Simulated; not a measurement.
**Se on a Mo site in MoSe2**

The calculation used DFT PBE, scalar-relativistic, plane waves, PAW. Settings: 420 eV cutoff, 2×2×2 k-mesh, shifted by half a step, Gaussian smearing of 0.01 eV, collinear spin in charge +1, -1 alone.

Host crystal, relaxed:

```yaml
crystal:
  lattice:
    - [1.66048, 0.95868, 7.49575]
    - [-1.66048, 0.95868, 7.49575]
    - [0.00000, -1.91736, 7.49575]
  atoms:
    - { symbol: Mo, position: [0.66678, 0.66678, 0.66678] }
    - { symbol: Se, position: [0.40765, 0.40765, 0.40765] }
    - { symbol: Se, position: [0.25924, 0.25924, 0.25924] }
```

Supercell of 39 atoms, rows in host cell vectors: -2 2 -1; 2 -1 -2; -1 -2 2. Atoms relax at the host's cell, keeping the symmetry that the supercell leaves at the site. The cell is small, so energies carry finite-size errors of tenths of an eV. The host's Kohn–Sham gap is 1.42 eV. Atoms are taken from and returned to the elements' standard states. Charged cells are corrected for image charges with the computed static dielectric tensor (mean 11.4) and aligned with the host's potential at far atoms (alignment terms reach 0.12 eV; the program doubts the alignment in some charges, where it is up to 0.12 eV). No band-filling term is added, and the Fermi level counts from the host's valence band top.

Defect: Se on a Mo site at (0.667, 0.667, 0.667) of the host cell.

Question: What is the formation energy of the neutral defect?

Answer: 5.51 eV.

Question: Does the neutral defect carry a moment, and how do its surroundings relax?

Answer: The neutral run had no spin polarisation, so a moment wasn't tested. The nearest neighbours before are 6 Se at 2.54 Å; after relaxation the atoms near the site are 6 Se at 2.61 Å; the largest move is 0.13 Å.

Question: Charges +1, 0, -1 were computed. Which is stable where in the gap?

Answer: Among the charges computed the stable one is +1 at the valence band top, changing to 0 at 0.12 eV, changing to -1 at 0.76 eV. Levels between neighbouring charges: (+1/0) 0.12 eV, (0/-1) 0.76 eV.

Timing: 6 of the runs behind this needed 3.3 s to 5.9 min of wall time each (median 1.8 min), on 1 to 4 threads of AMD EPYC 7B13 (Zen 3) or Intel Xeon at 2.5 GHz (Skylake/Cascade Lake), where recorded. Among them: PBE single point, 51 s on 4 threads; PBE relaxation (3 runs), 2.8 to 5.9 min each on 4 threads. Launch command of the longest: `dft run input.yaml --threads 4 --pin off --max-ram 10240MiB --backend cpu --events-out ev --progress --plain --runs-dir out`. The times give a sense of scale, and aren't a controlled comparison. Some machines were shared with other jobs. The program was a development build.
